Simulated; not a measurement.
# SiTe2 (P-3m1): notebook

One crystal, SiTe2, is run at these levels: LDA; tasks: single point, equation of state.

Everything below comes from runs of the program. Logs are shortened: lines on timing, memory, paths and dates and some standing lists are left out, and cuts for length are marked.

## 1. The structure

The structure is trigonal, space group P-3m1 (No. 164). The conventional cell has a = 3.800 Å, b = 3.800 Å, c = 7.079 Å, α = 90.00°, β = 90.00°, γ = 120.00°. Te (site symmetry 3m) has 3 Si at 2.72 Å as nearest neighbours. Si (site symmetry -3m) has 6 Te at 2.72 Å as nearest neighbours.

The cell comes from a database or a generator and needn't be the stable form of this composition.

## 2. Single point, LDA, 27.75 Å³/atom (volume scaled by 0.94)

input.yaml reads:

```yaml
crystal:
  lattice:
    - [3.7228879833, 0.0, 0.0]
    - [-1.8614439916, 3.2241155689, 0.0]
    - [0.0, 0.0, 6.9345746998]
  atoms:
    - { symbol: Te, position: [0.6666666667, 0.3333333333, 0.2265916] }
    - { symbol: Te, position: [0.3333333333, 0.6666666667, 0.7734084] }
    - { symbol: Si, position: [0.0, 0.0, 0.0] }
kpoints:
  mp_grid: { grid: [8, 8, 4] }
scf:
  occupations: { method: fermi_dirac, width: 0.05 }
hamiltonian:
  xc: lda
  pseudopotentials: { kind: all_electron, lapw: { basis_error: 0.002 } }
output:
  forces: true
  stress: true
  eigenvalues: true
```

Potentials or basis: all-electron LAPW, scalar-relativistic.

Launch:

```
dft run input.yaml --threads 2 --pin off --max-ram 8192MiB --backend cpu --events-out ev --progress --plain --runs-dir out
```

What it wrote:

```text
Warning: RAYON_NUM_THREADS=2 ignored (pool sized by the plan → 2); use --threads N
LAPW: plane waves up to 7.165 Å⁻¹, error target 2.0e-3 eV per atom; small_component_spin mean_spin; Si in spheres of 1.179 Å, 12 of its electrons in bands, Dirac shells []; Te in spheres of 1.483 Å, 24 of its electrons in bands, Dirac shells [] (how accurate: hamiltonian.pseudopotentials.lapw.basis_error, Limitations)
Engine: dft, aarch64-unknown-linux-gnu
Pseudopotentials: kind: all_electron
Pseudopotential: Te, LAPW, valence charge 24, lapw/all_electron/scalar/gaussian/Te, Koelling and Harmon's equation, gaussian nucleus
Pseudopotential: Si, LAPW, valence charge 12, lapw/all_electron/scalar/gaussian/Si, Koelling and Harmon's equation, gaussian nucleus
Functional definition: SPW92
  exchange = slater_x
  correlation = pw_c
Crystal: 3 atoms, lattice volume = 83.236 Å³
Basis set: ecut = 195.57296701134734 eV, 513 PW (Γ), exchange–correlation at level 2
Bands: 36, of which v1, the nominal top of the filled ones, is band 30 counted from 1 (29 counted from 0)
Symmetry: 12 space group operations
Space group: P-3m1 (ITA 164), of the structure as read, at distance tolerance 4.4e-5 Å
k-points: 35 of 256
Non-local potential: Te, projectors of the file, none
Non-local potential: Si, projectors of the file, none
Initial density: superposition of atomic densities (chi_scale 0.1, normalization cell, long waves kept (reshape's long-wave potential 0.09 eV rms))
Initial wavefunctions: plane waves of lowest kinetic energy (no species holds an atomic orbital)
Functional: x = slater, c = lda
iter 1 solved again at ethr=8.34e-4 eV; its pass at ethr=1.00e-1 eV (dr2=5.01e-1 eV) is discarded
SCF iter   1: F=—  HF=-377328.767461 eV  |F-HF|=—  |Δ(HF+E_count)|=         —  Δρ=1.76e-2  dr2=5.02e-1  ethr=8.34e-4  ⟨swp⟩=2.2  Hψ=8412  notcnv=0
preconditioner: auto → LDOS  [metal: Δε(μ)=0.043 eV  Ē_g=9.729 eV  σ=0.050 eV  W_gap=0.21  n_scr=22 (ndim 8)  ℏωp=16.3 eV  f_vac=0.130  D(μ)=1.28/eV (n_scr^D=2)  β→1.0]
SCF iter   2: F=—  HF=-377328.741405 eV  |F-HF|=—  |Δ(HF+E_count)|=   2.61e-2  Δρ=9.13e-3  dr2=4.13e-1  ethr=8.34e-4  ⟨swp⟩=3.1  Hψ=4255  notcnv=0
iter 3 solved again at ethr=5.17e-5 eV; its pass at ethr=6.89e-4 eV (dr2=3.10e-2 eV) is discarded
SCF iter   3: F=—  HF=-377328.654976 eV  |F-HF|=—  |Δ(HF+E_count)|=   8.64e-2  Δρ=2.91e-3  dr2=3.08e-2  ethr=5.17e-5  ⟨swp⟩=2.0  Hψ=6664  notcnv=0
SCF iter   4: F=—  HF=-377328.645686 eV  |F-HF|=—  |Δ(HF+E_count)|=         —  Δρ=4.84e-4  dr2=4.68e-4  ethr=5.14e-5  ⟨swp⟩=2.1  Hψ=3816  notcnv=0
the basis was enlarged: its passes take 61.6 KiB over the memory plan, 2 of 2 planned eigensolver slots
SCF iter   5: F=—  HF=-377328.645603 eV  |F-HF|=—  |Δ(HF+E_count)|=   8.31e-5  Δρ=1.24e-4  dr2=1.28e-5  ethr=7.79e-7  ⟨swp⟩=2.4  Hψ=3700  notcnv=0
SCF iter   6: F=—  HF=-377328.645602 eV  |F-HF|=—  |Δ(HF+E_count)|=   8.32e-7  Δρ=2.08e-5  dr2=2.71e-7  ethr=2.13e-8  ⟨swp⟩=2.0  Hψ=3685  notcnv=0
SCF iter   7: F=-377328.645602 eV  HF=-377328.645602 eV  |F-HF|=2.39e-9  |Δ(HF+E_count)|=   3.25e-7  Δρ=5.75e-6  dr2=2.06e-8  ethr=4.51e-10  ⟨swp⟩=2.2  Hψ=3695  notcnv=0
SCF 1 converged in 7 iterations: F = -377328.645602 eV  dr2 = 2.06e-8
SCF converged after 7 iterations
Free energy (F): -377328.645602 eV
Harris-Foulkes:  -377328.645602 eV  (|F-HF|=2.39e-9)
Internal energy: -377328.635140 eV  (E = F + TS)
E sigma→0 (E₀):  -377328.640371 eV
Entropy (-TS):   -0.010462 eV (-3.487 meV/atom)
Fermi energy:    10.277674 eV
--- Per-component energies (eV) ---
  E_band       = -2956.675431
  E_kinetic    = 397967.229760
  E_xc         = -9814.597887
  E_electrostatic = -765481.267013  (all electrons and nuclei)
  E_smearing   = -0.010462  (= −TS)
  E_closure    = 0.000000  (closes the sum)
  E_atoms      = -377315.186014  (free atoms, spherical and without spin; not in F)
  Σ components = -377328.645602   (vs F -377328.645602, Δ=0.00e0)
  Basis errors (estimates in eV, not in F): energy 7.9e-4 per atom: plane waves 7.4e-4 (4.2e-4 summed), levels above the bands 8.9e-60, relativity 4.0e-9, radial functions 5.5e-5, core shells 8.2e-10; eigenvalues (radial functions only) 2.7e-6; not estimated: angular momenta, meshes, grids; target (lapw.basis_error) 2.0e-3; muffin-tin radii Si 1.179 Å, Te 1.483 Å
--- Forces (eV/Å), atoms counted from 1 ---
  atom   1  Te     0.00000000    -0.00000000     0.52095255
  atom   2  Te    -0.00000000     0.00000000    -0.52095255
  atom   3  Si     0.00000000     0.00000000     0.00000000
  max |Σ_I F_I| component: 5.78e-18 eV/Å
--- Stress (GPa, compression-positive) ---
        0.322591      -0.000000      -0.000000
       -0.000000       0.322591       0.000000
       -0.000000       0.000000       2.191172
  P = ⅓ Tr σ = 0.9455 GPa (9.455 kbar)
--- Band table (eV; the first three rows and the last of 35) ---
  k-point 0: bands = ["-148.4552", "-148.4552", "-123.6391", "-98.6916", "-98.6916", "-98.6916", "-98.6916", "-98.6427", "-98.6426", "-80.4999", "-80.4999", "-80.4972", "-26.3097", "-26.3097", "-26.3091", "-26.3091", "-26.2674", "-26.2674", "-26.2637", "-26.2637", "-26.2538", "-26.2517", "-3.6675", "-1.5263", "3.6790", "9.2926", "9.6161", "9.6161", "10.1836", "10.1836", "11.4223", "13.5149", "13.7288", "13.7288", "15.0458", "16.9854"]
  k-point 1: bands = ["-148.4552", "-148.4552", "-123.6391", "-98.6916", "-98.6916", "-98.6916", "-98.6916", "-98.6427", "-98.6426", "-80.4999", "-80.4999", "-80.4972", "-26.3097", "-26.3097", "-26.3091", "-26.3091", "-26.2673", "-26.2673", "-26.2638", "-26.2638", "-26.2537", "-26.2519", "-3.6342", "-1.6285", "4.0378", "8.3379", "9.6064", "9.6064", "10.2120", "10.2120", "11.9178", "13.4280", "13.6538", "13.6538", "15.9408", "16.9140"]
  k-point 2: bands = ["-148.4552", "-148.4552", "-123.6391", "-98.6916", "-98.6916", "-98.6916", "-98.6916", "-98.6427", "-98.6426", "-80.4999", "-80.4999", "-80.4972", "-26.3098", "-26.3098", "-26.3091", "-26.3091", "-26.2672", "-26.2672", "-26.2639", "-26.2639", "-26.2534", "-26.2522", "-3.5986", "-1.7292", "4.4939", "7.5055", "9.5975", "9.5975", "10.2400", "10.2400", "12.1871", "13.3679", "13.5808", "13.5808", "16.8480", "16.8480"]
  k-point 34: bands = ["-148.4552", "-148.4552", "-123.6391", "-98.6917", "-98.6917", "-98.6917", "-98.6917", "-98.6427", "-98.6427", "-80.4999", "-80.4999", "-80.4972", "-26.3060", "-26.3051", "-26.3016", "-26.3013", "-26.2714", "-26.2691", "-26.2685", "-26.2655", "-26.2462", "-26.2459", "-0.7563", "-0.5568", "1.9807", "5.0494", "5.4520", "6.2175", "8.9875", "9.2473", "11.3606", "13.5803", "13.6225", "14.8176", "15.8892", "17.9459"]
```

Run time: 7.7 s. Hardware: 2 threads of Arm Neoverse V1, shared host; peak memory 0.34 GiB.

Results:

```yaml
Free_energy: -377328.6456 eV
Pressure: 0.9 GPa
Largest_force: 0.521 eV/Å
Band_gap_on_the_k_mesh: none (metal or under the smearing width)
```

## 3. Single point, LDA, 28.34 Å³/atom (volume scaled by 0.96)

Edit input.yaml of step 2 so:

```diff
@@ -2,5 +2,5 @@
   lattice:
-    - [3.7228879833, 0.0, 0.0]
-    - [-1.8614439916, 3.2241155689, 0.0]
-    - [0.0, 0.0, 6.9345746998]
+    - [3.7491063681, 0.0, 0.0]
+    - [-1.874553184, 3.2468213562, 0.0]
+    - [0.0, 0.0, 6.983411342]
   atoms:
```

Potentials or basis: all-electron LAPW, scalar-relativistic.

Launch:

```
dft run input.yaml --threads 2 --pin off --max-ram 8192MiB --backend cpu --events-out ev --progress --plain --runs-dir out
```

Run time: 7.6 s. Hardware: 2 threads of Arm Neoverse V1, shared host; peak memory 0.34 GiB.

It converged, with:

```yaml
Free_energy: -377328.6487 eV
Pressure: -0.4 GPa
Largest_force: 0.333 eV/Å
Band_gap_on_the_k_mesh: none (metal or under the smearing width)
```

## 4. Single point, LDA, 28.93 Å³/atom (volume scaled by 0.98)

Edit input.yaml of step 3 so:

```diff
@@ -2,5 +2,5 @@
   lattice:
-    - [3.7491063681, 0.0, 0.0]
-    - [-1.874553184, 3.2468213562, 0.0]
-    - [0.0, 0.0, 6.983411342]
+    - [3.7749630912, 0.0, 0.0]
+    - [-1.8874815455, 3.2692139353, 0.0]
+    - [0.0, 0.0, 7.0315743215]
   atoms:
```

Launch:

```
dft run input.yaml --threads 2 --pin off --max-ram 8192MiB --backend cpu --events-out ev --progress --plain --runs-dir out
```

Run time: 7.6 s. Hardware: 2 threads of Arm Neoverse V1, shared host; peak memory 0.34 GiB.

Results (log left out):

```
Free energy            : -377328.6382 eV
Pressure               : -1.5 GPa
Largest force          : 0.160 eV/Å
Band gap on the k mesh : none (metal or under the smearing width)
```

## 5. Single point, LDA, 29.52 Å³/atom

Edit input.yaml of step 4 so:

```diff
@@ -2,5 +2,5 @@
   lattice:
-    - [3.7749630912, 0.0, 0.0]
-    - [-1.8874815455, 3.2692139353, 0.0]
-    - [0.0, 0.0, 7.0315743215]
+    - [3.8004703723, 0.0, 0.0]
+    - [-1.9002351861, 3.2913038887, 0.0]
+    - [0.0, 0.0, 7.0790864]
   atoms:
```

Launch:

```
dft run input.yaml --threads 2 --pin off --max-ram 8192MiB --backend cpu --events-out ev --progress --plain --runs-dir out
```

Wall time 7.4 s (2 threads of Arm Neoverse V1, shared host); peak memory 0.34 GiB.

It converged, with:

```yaml
Free_energy: -377328.6156 eV
Pressure: -2.5 GPa
Band_gap_on_the_k_mesh: none (metal or under the smearing width)
```

## 6. Single point, LDA, 30.11 Å³/atom (volume scaled by 1.02)

Edit input.yaml of step 5 so:

```diff
@@ -2,5 +2,5 @@
   lattice:
-    - [3.8004703723, 0.0, 0.0]
-    - [-1.9002351861, 3.2913038887, 0.0]
-    - [0.0, 0.0, 7.0790864]
+    - [3.8256397838, 0.0, 0.0]
+    - [-1.9128198918, 3.3131012384, 0.0]
+    - [0.0, 0.0, 7.1259691332]
   atoms:
```

Potentials or basis: all-electron LAPW, scalar-relativistic.

Launch:

```
dft run input.yaml --threads 2 --pin off --max-ram 8192MiB --backend cpu --events-out ev --progress --plain --runs-dir out
```

It took 7.5 s on 2 threads of Arm Neoverse V1, shared host; peak memory 0.34 GiB.

The run converged. Its results:

| Property | Result |
| --- | --- |
| Free energy | -377328.5823 eV |
| Pressure | -3.4 GPa |
| Largest force | 0.147 eV/Å |
| Band gap on the k mesh | none (metal or under the smearing width) |

## 7. Single point, LDA, 30.70 Å³/atom (volume scaled by 1.04)

Edit input.yaml of step 6 so:

```diff
@@ -2,5 +2,5 @@
   lattice:
-    - [3.8256397838, 0.0, 0.0]
-    - [-1.9128198918, 3.3131012384, 0.0]
-    - [0.0, 0.0, 7.1259691332]
+    - [3.8504822966, 0.0, 0.0]
+    - [-1.9252411483, 3.3346154857, 0.0]
+    - [0.0, 0.0, 7.1722429566]
   atoms:
```

Launch:

```
dft run input.yaml --threads 2 --pin off --max-ram 8192MiB --backend cpu --events-out ev --progress --plain --runs-dir out
```

Wall time 7.3 s (2 threads of Arm Neoverse V1, shared host); peak memory 0.33 GiB.

It converged, with:

| Property | Result |
| --- | --- |
| Free energy | -377328.5397 eV |
| Pressure | -4.3 GPa |
| Largest force | 0.283 eV/Å |
| Band gap on the k mesh | none (metal or under the smearing width) |

## 8. Single point, LDA, 31.29 Å³/atom (volume scaled by 1.06)

Edit input.yaml of step 7 so:

```diff
@@ -2,5 +2,5 @@
   lattice:
-    - [3.8504822966, 0.0, 0.0]
-    - [-1.9252411483, 3.3346154857, 0.0]
-    - [0.0, 0.0, 7.1722429566]
+    - [3.8750083228, 0.0, 0.0]
+    - [-1.9375041614, 3.3558556474, 0.0]
+    - [0.0, 0.0, 7.2179272645]
   atoms:
```

Launch:

```
dft run input.yaml --threads 2 --pin off --max-ram 8192MiB --backend cpu --events-out ev --progress --plain --runs-dir out
```

Run time: 7.3 s. Hardware: 2 threads of Arm Neoverse V1, shared host; peak memory 0.33 GiB.

The run converged. Its results:

- Free energy: -377328.4885 eV
- Pressure: -5.0 GPa
- Largest force: 0.408 eV/Å
- Band gap on the k mesh: none (metal or under the smearing width)

## 9. Equation of state, LDA

Potentials or basis: all-electron LAPW, scalar-relativistic.

This step only gathers the single runs of the series.

What came out:

```yaml
Equilibrium_volume: 28.16 Å³/atom
Bulk_modulus_at_fixed_shape_and_positions: 61 GPa
Pressure_derivative_of_the_bulk_modulus: 4.7
```

Energy against volume, from the lowest point:
| volume (Å³/atom) | energy (meV/atom) |
| --- | --- |
| 27.745 | 1.02 |
| 28.336 | 0.00 |
| 28.926 | 3.50 |
| 29.516 | 11.01 |
| 30.107 | 22.10 |
| 30.697 | 36.33 |
| 31.287 | 53.39 |

Caveat: the cell was scaled at fixed shape and fractional positions, which overstates the stiffness of a crystal with free parameters, most of all of layers and chains. Spin-orbit coupling is left out, which matters for the levels of Te.
